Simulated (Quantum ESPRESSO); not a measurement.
# CdO (Monteponite) (Fm-3m) in Quantum ESPRESSO: notebook

Runs on CdO (Monteponite). Level: PBE. Tasks: single point, equation of state.

Program: Quantum ESPRESSO 7.5. These are calculated values, not measurements. Logs are shortened: lines on timing, memory, paths and dates and some standing lists are left out, and cuts for length are marked.

## (1) The structure

It takes space group Fm-3m (No. 225, cubic). Conventional cell: a = 4.699 Å, b = 4.699 Å, c = 4.699 Å, α = 90.00°, β = 90.00°, γ = 90.00°. Around Cd (site symmetry m-3m) lie 6 O at 2.35 Å. O (site symmetry m-3m) has 6 Cd at 2.35 Å as nearest neighbours.

## (2) Single point, PBE, 12.19 Å³/atom

pw.in

```
&CONTROL
  calculation = 'scf'
  prefix = 'pwscf'
  outdir = './tmp'
  pseudo_dir = './pseudo'
  tprnfor = .true.
  tstress = .true.
  disk_io = 'nowf'
/
&SYSTEM
  ibrav = 0
  nat = 2
  ntyp = 2
  ecutwfc = 91
  nbnd = 20
  occupations = 'smearing'
  smearing = 'fd'
  degauss = 0.00367493
/
&ELECTRONS
  conv_thr = 4d-10
  electron_maxstep = 120
  mixing_beta = 0.5
/
ATOMIC_SPECIES
Cd   112.4140 Cd.upf
O     15.9990 O.upf
CELL_PARAMETERS angstrom
   0.0000000000    2.3015375624    2.3015375624
   2.3015375624    0.0000000000    2.3015375624
   2.3015375624    2.3015375624    0.0000000000
ATOMIC_POSITIONS crystal
Cd     0.0000000000    0.0000000000    0.0000000000
O      0.5000000000    0.5000000000    0.5000000000
K_POINTS automatic
10 10 10 0 0 0
```

Potentials or basis: unnamed-code NC SR PBE.

Launch:

```sh
$ OMP_NUM_THREADS=1 pw.x -in pw.in > pw.out
```

pw.out:

```text
[... set-up lines left out ...]
     Self-consistent Calculation

     iteration #  1     ecut=    91.00 Ry     beta= 0.50
     Davidson diagonalization with overlap
     ethr =  1.00E-02,  avg # of iterations =  5.0

     total energy              =    -384.27699806 Ry
     estimated scf accuracy    <       0.48804080 Ry

     iteration #  2     ecut=    91.00 Ry     beta= 0.50
     Davidson diagonalization with overlap
     ethr =  1.88E-03,  avg # of iterations =  2.0

     total energy              =    -384.41974080 Ry
     estimated scf accuracy    <       0.23771921 Ry

     iteration #  3     ecut=    91.00 Ry     beta= 0.50
     Davidson diagonalization with overlap
     ethr =  9.14E-04,  avg # of iterations =  1.9
[... 36 lines left out ...]
     total energy              =    -384.46228760 Ry
     estimated scf accuracy    <       0.00000027 Ry

     iteration #  9     ecut=    91.00 Ry     beta= 0.50
     Davidson diagonalization with overlap
     ethr =  6.46E-10,  avg # of iterations =  2.0

     total energy              =    -384.46228765 Ry
     estimated scf accuracy    <          4.7E-10 Ry

     iteration # 10     ecut=    91.00 Ry     beta= 0.50
     Davidson diagonalization with overlap
     ethr =  1.82E-12,  avg # of iterations =  2.0

     End of self-consistent calculation

          k = 0.0000 0.0000 0.0000 (  2421 PWs)   bands (ev):

   -86.3658 -47.4426 -47.4426 -47.4426  -3.7122   7.2691   7.2691   7.2691
     7.6178   7.6178  12.4969  12.4969  12.4969  13.8421  28.6577  31.5822
    31.5822  31.5822  33.2293  33.2293

          k = 0.0707 0.0707-0.0707 (  2409 PWs)   bands (ev):

   -86.3656 -47.4447 -47.4429 -47.4429  -3.6329   7.2167   7.2856   7.2856
     7.5335   7.5335  11.6730  12.6688  12.6688  14.8229  27.7520  30.8256
    30.8256  30.8373  33.2969  33.2969

          k = 0.1414 0.1414-0.1414 (  2409 PWs)   bands (ev):

   -86.3653 -47.4504 -47.4438 -47.4438  -3.4176   7.0179   7.1313   7.1313
     7.5435   7.5435  10.7473  13.0933  13.0933  16.2419  25.6378  29.2391
    29.2391  30.8729  33.7787  33.7787

          k = 0.2121 0.2121-0.2121 (  2427 PWs)   bands (ev):
[... 149 lines left out ...]
          k =-0.0707-0.6364 0.6364 (  2409 PWs)   bands (ev):

   -86.3639 -47.4629 -47.4522 -47.4510  -2.9662   6.7592   7.7432   7.7893
     8.0404   8.1824   9.8223  11.4546  11.7742  18.6786  22.8846  24.9652
    27.8527  28.5284  37.9555  38.5319

          k = 0.0000-0.5657 0.5657 (  2408 PWs)   bands (ev):

   -86.3638 -47.4616 -47.4548 -47.4504  -2.9048   6.7578   7.4234   7.5629
     8.0025   8.1852  10.1289  11.1361  12.3439  19.4038  22.9234  23.6662
    27.6557  29.5960  36.4226  38.9527

          k =-0.7071 0.0000 0.0000 (  2450 PWs)   bands (ev):

   -86.3638 -47.4639 -47.4516 -47.4516  -2.9837   6.7300   7.9258   8.0705
     8.0705   8.4750   9.3357  11.4729  11.4729  18.3009  22.8868  25.5783
    27.9505  27.9505  38.3606  38.8513

          k = 0.2828 0.1414 0.0000 (  2414 PWs)   bands (ev):

   -86.3650 -47.4525 -47.4466 -47.4447  -3.2813   6.8119   7.0514   7.1906
     7.4729   7.7811  10.8501  12.3092  13.2404  17.3943  25.6726  26.0435
    28.8294  30.4058  34.5430  36.3072

          k = 0.3536 0.2121-0.0707 (  2424 PWs)   bands (ev):

   -86.3646 -47.4575 -47.4486 -47.4457  -3.0656   6.6170   6.8863   7.0172
     7.6131   7.9030  10.5060  12.3796  13.6060  18.5135  23.7161  25.2088
    27.7847  31.4102  35.1645  36.3044

          k =-0.2828-0.4243 0.5657 (  2413 PWs)   bands (ev):

   -86.3643 -47.4617 -47.4498 -47.4468  -2.8834   6.4539   6.7373   6.8910
     7.7695   7.9470  10.2826  12.6913  13.7110  19.4901  22.1518  24.8257
    26.9644  32.5681  35.1758  35.7761

          k =-0.2121-0.3536 0.4950 (  2408 PWs)   bands (ev):
[... 41 lines left out ...]
          k =-0.0707-0.4950 0.6364 (  2404 PWs)   bands (ev):

   -86.3639 -47.4611 -47.4544 -47.4507  -2.8963   6.8148   7.2488   7.3981
     8.0169   8.1845  10.2634  11.3195  12.2802  19.7013  22.8041  23.8202
    26.7922  30.4966  35.7407  39.1266

          k = 0.0000-0.4243 0.5657 (  2400 PWs)   bands (ev):

   -86.3639 -47.4586 -47.4575 -47.4497  -2.8510   6.7403   7.0689   7.2148
     7.9655   8.1160  10.7729  10.9035  12.8173  20.5582  22.4434  23.0837
    26.6908  31.7062  34.3568  39.2839

          k =-0.7071 0.1414 0.0000 (  2408 PWs)   bands (ev):

   -86.3638 -47.4627 -47.4527 -47.4516  -2.9414   6.7758   7.5936   7.7304
     8.0707   8.3828   9.7842  11.3909  11.7572  18.9161  22.9041  24.6325
    27.1786  29.3582  37.0977  38.7734

          k =-0.1414-0.4243 0.7071 (  2428 PWs)   bands (ev):

   -86.3639 -47.4599 -47.4549 -47.4499  -2.8737   6.8983   6.9490   7.1161
     7.9518   8.1235  10.5823  11.3058  12.7041  20.3089  22.5170  23.6270
    26.3599  31.8256  34.4097  39.5024

          k =-0.0707-0.3536 0.6364 (  2412 PWs)   bands (ev):

   -86.3639 -47.4589 -47.4566 -47.4506  -2.8518   6.8511   7.0563   7.1023
     8.0144   8.1913  10.6156  11.1659  12.4920  20.6604  22.5203  23.4081
    25.9014  32.8844  33.2461  39.6906

          k =-0.7071 0.2828 0.0000 (  2408 PWs)   bands (ev):

   -86.3638 -47.4596 -47.4558 -47.4516  -2.8709   6.9376   7.0727   7.2587
     8.0708   8.3445  10.5140  11.0891  12.0764  20.2247  23.0570  23.5843
    25.6510  31.7593  34.3924  39.6859

     the Fermi energy is    14.2728 ev

!    total energy              =    -384.46228765 Ry
     estimated scf accuracy    <          2.9E-11 Ry
     smearing contrib. (-TS)   =      -0.00003800 Ry
     internal energy E=F+TS    =    -384.46224965 Ry

     The total energy is F=E-TS. E is the sum of the following terms:
     one-electron contribution =    -161.50942708 Ry
     hartree contribution      =      94.99171711 Ry
     xc contribution           =     -58.06957035 Ry
     ewald contribution        =    -259.87496933 Ry

     convergence has been achieved in  10 iterations

     Forces acting on atoms (cartesian axes, Ry/au):

     atom    1 type  1   force =    -0.00000000   -0.00000000    0.00000000
     atom    2 type  2   force =     0.00000000    0.00000000   -0.00000000

     Total force =     0.000000     Total SCF correction =     0.000000

     Computing stress (Cartesian axis) and pressure

          total   stress  (Ry/bohr**3)                   (kbar)     P=      169.21
   0.00115026   0.00000000   0.00000000          169.21        0.00        0.00
   0.00000000   0.00115026   0.00000000            0.00      169.21        0.00
   0.00000000   0.00000000   0.00115026            0.00        0.00      169.21

=------------------------------------------------------------------------------=
   JOB DONE.
=------------------------------------------------------------------------------=
```

It took 35 s on 1 thread of Arm Neoverse V2, shared host; peak memory 0.09 GiB.

What came out:

- Free energy: -5230.8759 eV
- Pressure: 16.9 GPa
- Band gap on the k mesh: none (metal or under the smearing width)

## (3) Single point, PBE, 12.45 Å³/atom

pw.in, as its differences from that of step 2:

```diff
@@ -28,5 +28,5 @@
 CELL_PARAMETERS angstrom
-   0.0000000000    2.3015375624    2.3015375624
-   2.3015375624    0.0000000000    2.3015375624
-   2.3015375624    2.3015375624    0.0000000000
+   0.0000000000    2.3177461075    2.3177461075
+   2.3177461075    0.0000000000    2.3177461075
+   2.3177461075    2.3177461075    0.0000000000
 ATOMIC_POSITIONS crystal
```

Potentials or basis: unnamed-code NC SR PBE.

Launch:

```sh
$ OMP_NUM_THREADS=1 pw.x -in pw.in > pw.out
```

Run time: 35 s. Hardware: 1 thread of Arm Neoverse V2, shared host; peak memory 0.09 GiB.

The run converged. Its results:

```
Free energy            : -5230.9242 eV
Pressure               : 12.8 GPa
Band gap on the k mesh : none (metal or under the smearing width)
```

## (4) Single point, PBE, 12.71 Å³/atom

pw.in, as its differences from that of step 3:

```diff
@@ -28,5 +28,5 @@
 CELL_PARAMETERS angstrom
-   0.0000000000    2.3177461075    2.3177461075
-   2.3177461075    0.0000000000    2.3177461075
-   2.3177461075    2.3177461075    0.0000000000
+   0.0000000000    2.3337310685    2.3337310685
+   2.3337310685    0.0000000000    2.3337310685
+   2.3337310685    2.3337310685    0.0000000000
 ATOMIC_POSITIONS crystal
```

Launch:

```sh
$ OMP_NUM_THREADS=1 pw.x -in pw.in > pw.out
```

Run time: 35 s. Hardware: 1 thread of Arm Neoverse V2, shared host; peak memory 0.09 GiB.

It converged, with:

```yaml
Free_energy: -5230.9599 eV
Pressure: 9.2 GPa
Band_gap_on_the_k_mesh: none (metal or under the smearing width)
```

## (5) Single point, PBE, 12.97 Å³/atom

pw.in, as its differences from that of step 4:

```diff
@@ -28,5 +28,5 @@
 CELL_PARAMETERS angstrom
-   0.0000000000    2.3337310685    2.3337310685
-   2.3337310685    0.0000000000    2.3337310685
-   2.3337310685    2.3337310685    0.0000000000
+   0.0000000000    2.3495000000    2.3495000000
+   2.3495000000    0.0000000000    2.3495000000
+   2.3495000000    2.3495000000    0.0000000000
 ATOMIC_POSITIONS crystal
```

Launch:

```sh
$ OMP_NUM_THREADS=1 pw.x -in pw.in > pw.out
```

Run time: 35 s. Hardware: 1 thread of Arm Neoverse V2, shared host; peak memory 0.09 GiB.

It converged, with:

| Quantity | Value |
| --- | --- |
| Free energy | -5230.9845 eV |
| Pressure | 5.9 GPa |
| Band gap on the k mesh | none (metal or under the smearing width) |

## (6) Single point, PBE, 13.23 Å³/atom

pw.in, as its differences from that of step 5:

```diff
@@ -28,5 +28,5 @@
 CELL_PARAMETERS angstrom
-   0.0000000000    2.3495000000    2.3495000000
-   2.3495000000    0.0000000000    2.3495000000
-   2.3495000000    2.3495000000    0.0000000000
+   0.0000000000    2.3650600561    2.3650600561
+   2.3650600561    0.0000000000    2.3650600561
+   2.3650600561    2.3650600561    0.0000000000
 ATOMIC_POSITIONS crystal
```

Potentials or basis: unnamed-code NC SR PBE.

Launch:

```sh
$ OMP_NUM_THREADS=1 pw.x -in pw.in > pw.out
```

Run time: 35 s. Hardware: 1 thread of Arm Neoverse V2, shared host; peak memory 0.09 GiB.

The run converged. Its results:

* Free energy: -5230.9992 eV
* Pressure: 3.0 GPa
* Band gap on the k mesh: none (metal or under the smearing width)

## (7) Single point, PBE, 13.49 Å³/atom

pw.in, as its differences from that of step 6:

```diff
@@ -28,5 +28,5 @@
 CELL_PARAMETERS angstrom
-   0.0000000000    2.3650600561    2.3650600561
-   2.3650600561    0.0000000000    2.3650600561
-   2.3650600561    2.3650600561    0.0000000000
+   0.0000000000    2.3804180193    2.3804180193
+   2.3804180193    0.0000000000    2.3804180193
+   2.3804180193    2.3804180193    0.0000000000
 ATOMIC_POSITIONS crystal
```

Launch:

```sh
$ OMP_NUM_THREADS=1 pw.x -in pw.in > pw.out
```

Wall time 36 s (1 thread of Arm Neoverse V2, shared host); peak memory 0.09 GiB.

The run converged. Its results:

```
Free energy            : -5231.0048 eV
Pressure               : 0.4 GPa
Band gap on the k mesh : none (metal or under the smearing width)
```

## (8) Single point, PBE, 13.75 Å³/atom

pw.in, as its differences from that of step 7:

```diff
@@ -28,5 +28,5 @@
 CELL_PARAMETERS angstrom
-   0.0000000000    2.3804180193    2.3804180193
-   2.3804180193    0.0000000000    2.3804180193
-   2.3804180193    2.3804180193    0.0000000000
+   0.0000000000    2.3955803263    2.3955803263
+   2.3955803263    0.0000000000    2.3955803263
+   2.3955803263    2.3955803263    0.0000000000
 ATOMIC_POSITIONS crystal
```

Launch:

```sh
$ OMP_NUM_THREADS=1 pw.x -in pw.in > pw.out
```

It took 35 s on 1 thread of Arm Neoverse V2, shared host; peak memory 0.1 GiB.

Results (log left out):

```
Free energy            : -5231.0025 eV
Pressure               : -1.9 GPa
Band gap on the k mesh : none (metal or under the smearing width)
```

## (9) Equation of state, PBE

Potentials or basis: unnamed-code NC SR PBE.

No new run: the results of the series are fitted here.

What came out:

| Item | Value |
| --- | --- |
| Equilibrium volume | 13.54 Å³/atom |
| Bulk modulus | 126 GPa |
| Pressure derivative of the bulk modulus | 4.8 |

Energy against volume, from the lowest point:
| volume (Å³/atom) | energy (meV/atom) |
| --- | --- |
| 12.191 | 64.46 |
| 12.451 | 40.33 |
| 12.710 | 22.44 |
| 12.970 | 10.14 |
| 13.229 | 2.84 |
| 13.488 | 0.00 |
| 13.748 | 1.17 |

PBE usually gives volumes a little too large and moduli too small. Zero-point motion and thermal expansion aren't in these numbers.
